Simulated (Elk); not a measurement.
Density of states of InAgO₂

```
CELL_PARAMETERS angstrom
1.64437 0.94938 6.31863
-1.64437 0.94938 6.31863
0.00000 -1.89875 6.31863
ATOMIC_POSITIONS crystal
In 0.50000 0.50000 0.50000
Ag 0.00000 0.00000 0.00000
O 0.89018 0.89018 0.89018
O 0.10982 0.10982 0.10982
```

The cell is the one relaxed in the Materials Project (mp-22660), not relaxed further here; entries there can be hypothetical.

No spin–orbit coupling, which matters for the heavy atoms here.

Level of theory: Elk 11.2.3 with local patches, DFT, PBE, all-electron APW+lo, Dirac cores, scalar-relativistic bands.

Sampling and basis: a Γ-centred 12×12×12 k mesh, Fermi–Dirac smearing of 0.0816 eV, R·Kmax = 8 on the mean sphere radius, lmax = 10, no spin polarisation; no run of a second program bears this one out, and levels, gaps and moments can depend on Elk's basis and start.

States per eV and cell, averaged over 0.6 eV, from -6.7 to 5.8 eV, with energies (bin centres) from the valence-band top; empty bins are left out. The partial columns, the largest 5 alone, are parts inside the muffin-tin spheres by angular momentum, or the part between the spheres (interstitial), summed over atoms of an element.

```
E (eV)  total  Ag d  interstitial   O p  In s  In d
  -6.5   0.29  0.04          0.11  0.09  0.03  0.01
  -5.9   2.67  0.28          1.06  0.90  0.31  0.05
  -5.4   1.52  0.22          0.57  0.56  0.08  0.02
  -4.8   1.87  0.34          0.68  0.71  0.03  0.03
  -4.2   2.98  0.67          1.01  1.10  0.03  0.04
  -3.6   4.40  1.56          1.35  1.27  0.02  0.06
  -3.0   6.46  3.46          1.58  1.20  0.01  0.06
  -2.5   5.63  3.13          1.14  1.19  0.02  0.05
  -1.9   5.00  2.30          1.04  1.45  0.02  0.07
  -1.3   3.69  1.25          0.82  1.42  0.01  0.09
  -0.7   2.44  0.89          0.52  0.90  0.00  0.06
  -0.2   1.09  0.54          0.22  0.25  0.00  0.01
   0.4   0.02  0.01          0.01  0.00  0.00  0.00
   1.0   0.09  0.02          0.03  0.01  0.01  0.00
   1.6   0.19  0.03          0.07  0.03  0.02  0.00
   2.2   0.34  0.05          0.14  0.07  0.03  0.00
   2.7   0.67  0.10          0.31  0.14  0.03  0.00
   3.3   1.33  0.16          0.74  0.22  0.02  0.01
   3.9   0.83  0.07          0.48  0.13  0.03  0.00
   4.5   0.73  0.05          0.36  0.16  0.07  0.00
   5.0   1.67  0.06          0.68  0.43  0.34  0.01
   5.6   1.24  0.03          0.50  0.33  0.26  0.00
```

Q: Where is the centre of the filled Ag d states between -15 eV and the top of the filled states?

A: -2.63 eV from the valence-band top.

Time and hardware: the Elk run behind this (4 atoms in its input) took 11 min on one thread (processor not recorded). Launch command: `OMP_NUM_THREADS=1 elk`.
